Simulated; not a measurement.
**Hf₃N₂: how the k-point mesh moves the results**

Theory: DFT PBEsol, scalar-relativistic, plane waves, PAW.

```
Hf N
1.0
     1.59403    0.92031    7.96528
    -1.59403    0.92031    7.96528
     0.00000   -1.84063    7.96528
Hf N
3 2
Direct
  0.99907 0.99907 0.99907
  0.77692 0.77692 0.77692
  0.22289 0.22289 0.22289
  0.38752 0.38752 0.38752
  0.50250 0.50250 0.50250
```

The plane-wave cutoff is 420 eV. The occupation rule is Gaussian smearing, 0.1 eV and the spin treatment is unpolarised.

The atoms stay fixed while the k-point mesh is varied. ΔE is the energy extrapolated to zero smearing, less that of the reference run (18×18×18). The cell isn't necessarily relaxed at this level. The meshes are Γ-centred. Spin–orbit coupling is left out. Pressure is positive in compression.

Times are rough; the reference took 4 min on 1 thread of Intel(R) Xeon(R) Processor @ 2.70GHz (shared host), peak memory 1.6 GiB.

```tsv
mesh	ΔE (meV/atom)	P (GPa)	largest change of a force component (eV/Å)	irreducible points	wall time (s)
1×1×1	?	?	?	?	?
3×3×3	25.7	-5.12	0.187	6	3
6×6×6	-5.26	-6.17	0.051	32	16
12×12×12	-0.74	-6.14	0.009	189	94
18×18×18	0.00	-6.13	0.000	580	240
```

Fill in the withheld rows.

The withheld rows:

| mesh | ΔE (meV/atom) | P (GPa) | largest change of a force component (eV/Å) | irreducible points | wall time (s) |
| --- | --- | --- | --- | --- | --- |
| 1×1×1 | 1656 | 19.03 | 5.870 | 1 | 2.2 |